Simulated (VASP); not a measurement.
Runs of VASP 6.6.1 on Sr3SnO. It takes space group Pm-3m (No. 221, cubic). The conventional cell has a = 5.120 Å, b = 5.120 Å, c = 5.120 Å, α = 90.00°, β = 90.00°, γ = 90.00°. Sn (site symmetry m-3m) is surrounded by 12 Sr at 3.62 Å. Sr (site symmetry 4/mmm) is surrounded by 2 O at 2.56 Å. O (site symmetry m-3m) has 6 Sr at 2.56 Å as nearest neighbours. 

| level | gap on the mesh (eV) | pressure (GPa) | relaxed volume (Å³/atom) |
| --- | --- | --- | --- |
| revPBE+D3(BJ) | none | 0.0 | 26.76 |
| PBEsol+D4 | none | 0.0 | (b) |
| RPBE+D3(BJ) | none | 0.0 | 21.10 |
| revPBE+D3 | none | 0.0 | 27.33 |
| RPBE+D4 | none | 0.0 | (a) |

Alike in all rows: task relaxation of cell and atoms; potentials or basis VASP PAW PBE potentials, release 64 (Sn_d, Sr_sv, O); no spin polarisation; cell relaxed; k mesh 5 × 5 × 5; cutoff (eV) 600; smearing fermi-dirac 0.05 eV.

**Question.** Estimate the missing entries.

**Answer.** (a) 27.78; (b) 26.11.

Caveats: the PAW data sets were made with another functional, which shifts forces and pressure a little; pairwise dispersion overbinds metals, which lowers pressure and volume; the volume moved by over 15 % at a fixed basis, so the end points are rough (some runs); the volume moved by -21 % from the deposited cell, more than functionals usually miss (some runs).

A k mesh can miss the band edges, and the runs leave out spin-orbit coupling on Sn, Sr.

A gap of «none» marks a metal or a gap under the smearing width.

Runs at the PBE level aren't shown here.

Wall-clock times with 5 atoms in the input: revPBE+D3(BJ) cell relaxation, 60 s; revPBE+D3 cell relaxation, 73 s; PBEsol+D4 cell relaxation, 80 s; RPBE+D4 cell relaxation, 97 s; RPBE+D3(BJ) cell relaxation, 3.4 min. They ran on one MPI rank of Intel Xeon Platinum 8488C (Sapphire Rapids). Launch command: `mpirun -np 1 vasp_std > vasp.out`. This isn't a like-for-like benchmark. The hosts were shared, so the times are rough.
